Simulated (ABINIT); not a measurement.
Li2O:

```
O Li
1.0
     0.00000    2.32685    2.32685
     2.32685    0.00000    2.32685
     2.32685    2.32685    0.00000
O Li
1 2
Direct
  0.00000 0.00000 0.00000
  0.25000 0.25000 0.25000
  0.75000 0.75000 0.75000
```

The cell comes from a database or a generator and needn't be the stable form of this composition.

Base run:

* Program: ABINIT 10.8.3 (patched build)
* Functional: AM05
* Potentials or basis: JTH PAW PBE v2.0
* Cutoff: 762 eV
* k mesh: 10 × 10 × 10
* Occupations: fermi-dirac, width 0.05 eV
* Spin: no spin polarisation

Its results: band gap on the k mesh 4.86 eV, indirect (least direct gap 5.09 eV); pressure -2.8 GPa.

Task: After a change of settings the same cell gave: band gap on the k mesh 4.76 eV, indirect (least direct gap 5.06 eV); pressure -7.9 GPa. Which change was it?
A. functional from AM05 to LDA
B. functional from AM05 to RPBE
C. functional from AM05 to BLYP
D. functional from AM05 to PBEsol

Result: A.

LDA binds more tightly than AM05, so the same cell stands under less pressure.

Caveats: the PAW data sets were made with another functional, which shifts forces and pressure a little.

Runs at the PBE level aren't shown here.

Cost: 10 timed runs behind this (inputs of 3 atoms) took 14 to 50 s of wall time each (median 19 s), on one thread of Arm Neoverse V2. Among them: LDA single point, 14 s; RPBE single point, 16 s; BLYP single point, 18 s; AM05 single point, 20 s; PBEsol single point, 21 s. The times give a sense of scale, and aren't a controlled comparison. The hosts were shared with other jobs.
